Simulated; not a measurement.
Si: the effect of functional

Crystal: Si.

```
CELL_PARAMETERS angstrom
3.77954 0.00000 0.00000
-1.88977 3.27317 0.00000
0.00000 0.00000 6.24704
ATOMIC_POSITIONS crystal
Si 0.66667 0.33333 0.93699
Si 0.33333 0.66667 0.43699
Si 0.66667 0.33333 0.56301
Si 0.33333 0.66667 0.06301
```

This isn't the form of Si at room conditions, which is diamond.

The cell isn't the ideal one: volume scaled by 0.96.

Alike in all runs:

```yaml
Program: an electronic-structure code
Task: single point
Potentials_or_basis: all-electron LAPW, scalar-relativistic
Basis_error_allowed: 0.002 eV/atom
k_mesh: 8 × 8 × 4
Occupations: fermi-dirac, width 0.05 eV
Spin: no spin polarisation
```

```csv
functional,cutoff,gap on the mesh (eV),pressure (GPa)
LDA,206 eV (chosen from the basis error),0.23,1.8
PBEsol,205 eV (chosen from the basis error),?,?
r2SCAN,205 eV (chosen from the basis error),0.51,4.5
```

Question: What does the run with functional PBEsol give?

Answer: gap on the mesh 0.22 eV; pressure 3.6 GPa.

A k mesh can miss the band edges.

Runs at the PBE level aren't shown here.

Wall time of the runs with 4 atoms in the input: LDA single point, 1.6 s; PBEsol single point, 1.7 s; r2SCAN single point, 1.9 s. They ran on 2 threads of AMD EPYC 9R45 (Zen 5). This isn't a like-for-like benchmark. The hosts were shared, so the times are rough. The program was a development build.
